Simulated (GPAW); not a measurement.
Runs of GPAW 26.7.0 on HfS2. The structure is trigonal, space group P-3m1 (No. 164). Conventional cell: a = 3.640 Å, b = 3.640 Å, c = 6.056 Å, α = 90.00°, β = 90.00°, γ = 120.00°. Hf (site symmetry -3m) is surrounded by 6 S at 2.54 Å. S (site symmetry 3m) has 3 Hf at 2.54 Å as nearest neighbours. The cell is a database's computed one.

| task | level | potentials or basis | spin | U | cell | k mesh | older calculator (legacy_gpaw) | band path | band points | spin axis theta (degrees) | spin axis phi (degrees) | gap on the mesh (eV) | pressure (GPa) | relaxed volume (Å³/atom) | largest force (eV/Å) |
| --- | --- | --- | --- | --- | --- | --- | --- | --- | --- | --- | --- | --- | --- | --- | --- |
| band structure | optB88-vdW | GPAW PAW data sets (gpaw-data 1.2.1), pw | SOC, no magnetisation | - | as given | 6 × 6 × 3 | yes | GMKGALHA,LM,KH | 100 | 54.7 | 45 | 1.18 | - | - | 0.42 |
| band structure | PBEint | PAW data sets generated in the run's folder for this functional, pw | SOC, no magnetisation | - | as given | 6 × 6 × 3 | - | GMKGALHA,LM,KH | 100 | 0 | 0 | (a) | 0.0 | - | 0.08 |
| relaxation of cell and atoms | BLYP+D3(BJ) | PAW data sets generated in the run's folder for this functional, pw | off | - | relaxed | 6 × 6 × 3 | - | - | - | - | - | 0.79 | 0.1 | 21.21 | 0.02 |
| band structure | BLYP | PAW data sets generated in the run's folder for this functional, pw | SOC, no magnetisation | - | as given | 6 × 6 × 3 | - | GMKGALHA,LM,KH | 80 | 0 | 0 | (b) | 5.4 | - | (c) |
| relaxation of cell and atoms | PBEsol+D4 | PAW data sets generated in the run's folder for this functional, pw | off | - | relaxed | 6 × 6 × 3 | - | - | - | - | - | 0.77 | 0.0 | 21.14 | - |
| band structure | LDA+U | the program's PAW data sets (release 1.2.1) made for this functional, pw | off | Hf d U = 7 eV | as given | 6 × 6 × 3 | - | GMKGALHA,LM,KH | 80 | - | - | 2.27 | 5.0 | - | 0.70 |
| relaxation of cell and atoms | revPBE+D3(BJ) | the program's PAW data sets (release 1.2.1) made for this functional, pw | off | - | relaxed to -2 GPa | 6 × 6 × 3 | - | - | - | - | - | 1.08 | -2.0 | - | - |
| band structure | OLYP | PAW data sets generated in the run's folder for this functional, pw | SOC, no magnetisation | - | as given | 6 × 6 × 3 | - | GMKGALHA,LM,KH | 80 | 0 | 0 | 1.32 | 3.3 | - | 0.02 |

Alike in all rows: cutoff (eV) 600; smearing fermi-dirac 0.05 eV.

Task: Estimate the missing entries.

Result: (a) 1.12; (b) 1.21; (c) 0.40.

Caveats: spin-orbit coupling was added after a scalar SCF, so levels and gaps hold it while energy, forces, pressure and moments don't (some runs); this program's spin-orbit splittings come out too wide for heavy elements (some runs); spin-orbit coupling is left out, which moves the levels of the heavy elements (some runs); the real-space grid changes only in steps as the cell moves (some runs); an odd mesh through Γ misses points on the zone boundary, where band edges often lie (some runs); this functional lacks dispersion, which binds the layers, so the pressure and a relaxed spacing across them are unreliable (some runs); the PAW data sets were made with another functional, which shifts forces and pressure a little (some runs).

A k mesh can miss the band edges, and rows without SOC leave out spin-orbit coupling on Hf.

Timing: 8 timed runs behind this (inputs of 3 atoms) took 48 s to 3.1 min of wall time each (median 79 s), on one thread of various AMD EPYC and Intel Xeon processors. Among them: LDA+U band structure, 48 s; BLYP band structure, 52 s; optB88-vdW band structure, 68 s; PBEint band structure, 90 s; BLYP+D3(BJ) cell relaxation, 2.3 min; PBEsol+D4 cell relaxation, 3.1 min. The times give a sense of scale, and aren't a controlled comparison. The hosts were shared, so the times are rough.
